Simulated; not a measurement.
# BW₂: a line through an energy map

Aim: follow the energy of BW₂ (I4/mcm, No. 140; 6 atoms in the cell) along one coordinate, volume per atom, with the other held at c/a of the conventional cell = 0.792.

Program: an electronic-structure code. Level of theory: DFT PBE, scalar-relativistic, plane waves, PAW. These are calculated values, not measurements.

16 further runs of the same task are left out: 1 that didn't finish, 15 set aside as unsound or not needed.

## (1) The structure to begin with

Symmetry: I4/mcm, No. 140, tetragonal system. Conventional cell: a = 5.580 Å, b = 5.580 Å, c = 4.790 Å, α = 90.00°, β = 90.00°, γ = 90.00°. B (site symmetry 422) is surrounded by 8 W at 2.39 Å and 2 B at 2.40 Å. W (site symmetry m2m) is surrounded by 4 B at 2.39 Å and 3 W at 2.69 to 2.71 Å.

Coordinates:

```
B W
1.0
    -2.78997    2.78997    2.39516
     2.78997   -2.78997    2.39516
     2.78997    2.78997   -2.39516
B W
2 4
Direct
  0.25000 0.25000 0.00000
  0.75000 0.75000 0.00000
  0.67013 0.17013 0.84025
  0.17013 0.32987 0.50000
  0.32987 0.82987 0.15975
  0.82987 0.67013 0.50000
```

This cell was relaxed beforehand with the same method: volume 12.43 Å³/atom, gap on the mesh none (metal).

## (2) The scan

The energy is mapped over volume and the cell's shape.

The axes are (1) volume per atom: 7 values from 10.94 to 13.92 Å³; (2) c/a of the conventional cell: 7 values from 0.792 to 0.930.

Nothing else is relaxed (fractional coordinates fixed). Energies count from the relaxed crystal. Points are written as (first, second).

## (3) The run at (10.94 Å³, 0.792)

input.yaml reads:

```yaml
crystal:
  lattice:
    - [-2.7459644076, 2.7459644076, 2.1759021966]
    - [2.7459644076, -2.7459644076, 2.1759021966]
    - [2.7459644076, 2.7459644076, -2.1759021966]
  atoms:
    - { symbol: B, position: [0.25, 0.25, 0.0] }
    - { symbol: B, position: [0.75, 0.75, 0.0] }
    - { symbol: W, position: [0.6701260166, 0.1701260166, 0.8402520332] }
    - { symbol: W, position: [0.1701260166, 0.3298739834, 0.5] }
    - { symbol: W, position: [0.3298739834, 0.8298739834, 0.1597479667] }
    - { symbol: W, position: [0.8298739834, 0.6701260166, 0.5] }
basis:
  ecutwfc: 520.0
kpoints:
  mp_grid: { grid: [12, 12, 12] }
hamiltonian:
  xc: pbe
  pseudopotentials: { kind: paw }
scf:
  occupations: { method: gaussian, width: 0.15 }
output:
  forces: true
  stress: true
  eigenvalues: true
  write_density: true
  write_potential: true
  elf: true
  volumetric_format: npy
```

On the command line:

```
> dft run input.yaml --threads 4 --pin off --max-ram 8192MiB --backend cpu --events-out ev --progress --plain --runs-dir out
```

Further runs follow: the other points of the line.

**Question.** What will these runs give? Wanted: for each run, volume per atom; energy; slope; pressure; largest force on an atom.

**Answer**, as computed:

```
volume per atom (Å³)  step  energy (meV/atom)  slope (meV/atom per Å³)  pressure (GPa)  largest force on an atom (eV/Å)
               10.94     3                295                     −355              57                             0.88
               11.44     4                155                     −215              34                             0.68
               11.93     5                 77                     −102              16                             0.50
               12.43     6                 50                       −9               1                             0.34
               12.93     7                 65                       66             −11                             0.21
               13.42     –                114                      127             −20                             0.09
               13.92     8                190                      177             −28                             0.02
```

Energies count from the relaxed crystal. Rows without a step come from runs not printed here or follow by symmetry. Slopes come from the forces (and the stress, where the cell changes), not from differences of energies.

What this shows: The lowest point of the line is at 12.43 Å³, 50 meV/atom from the zero. A fit to energies and slopes at the lowest point and its two neighbours puts the minimum at 12.484 Å³, with a curvature of about 160 meV/atom per (Å³)². V·d²E/dV² there is about 330 GPa, a bulk modulus under this line's constraint. The well is lopsided: two grid steps out, the energy rises by 105 meV/atom towards smaller values and 63 meV/atom towards larger ones. The highest point computed, at 10.94 Å³, lies 245 meV/atom above the lowest. This is one cut through a surface in two coordinates; the map's lowest point lies off it. With the other coordinates free, the energies away from the reference would be the same or lower. The runs treat W without spin-orbit coupling.

Time and hardware: 8 of the runs behind this (inputs of 6 atoms) took 13 s to 13 min of wall time each (median 19 s), on 4 threads of Arm Neoverse N1. For example: PBE single point (6 runs), 13 to 21 s each; PBE cell relaxation, 66 s. Each time covers all that its run computed. The hosts were shared, and the program was a development build.
